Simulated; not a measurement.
# AgB₂ under strain

Theory: DFT PBE, scalar-relativistic, plane waves, PAW. (420 eV cutoff, 18×18×10 k-mesh, Gaussian smearing of 0.10 eV, no spin polarisation)

Starting point, cell and atoms relaxed:

```xyz
3
Lattice="3.0223 0.0000 0.0000 -1.5112 2.6174 0.0000 0.0000 0.0000 4.0580" Properties=species:S:1:pos:R:3 pbc="T T T"
Ag    0.0000    0.0000    0.0000
B     0.0000    1.7449    2.0290
B     1.5112    0.8725    2.0290
```

Deformation: uniaxial strain along c, with the lengths of a and b and the atoms relaxed and the angles held, all within the symmetry that the strain leaves. Energies are extrapolated to zero smearing.

| strain (%) | ΔE (meV/atom) | a (Å) | b (Å) | c (Å) |
| --- | --- | --- | --- | --- |
| -3.0 | 5.5 | 3.037 | 3.037 | 3.936 |
| -2.0 | 2.3 | 3.031 | 3.031 | 3.977 |
| -1.0 | 0.6 | 3.027 | 3.027 | 4.017 |
| +0.0 | 0.0 | 3.022 | 3.022 | 4.058 |
| +1.0 | 0.6 | 3.018 | 3.018 | 4.099 |
| +2.0 | 2.4 | 3.014 | 3.014 | 4.139 |
| +3.0 | 5.3 | 3.010 | 3.010 | 4.180 |

**Question.** What stiffness (1/V) d²E/dε² at zero strain does a cubic fit over all points give?

**Answer.** A cubic fit gives (1/V) d²E/dε² = 180 GPa at zero strain (Young's modulus along this axis, angles held).

**Question.** How does the free axis a answer a small strain?

**Answer.** Between the innermost points its strain is -0.14 times the applied one.

Wall time of the runs with 3 atoms in the input, where recorded: PBE single point, 7.2 s; PBE cell relaxation (6 runs), 74 to 76 s each. They ran on one thread (processor not recorded). This isn't a like-for-like benchmark. The program was a development build.
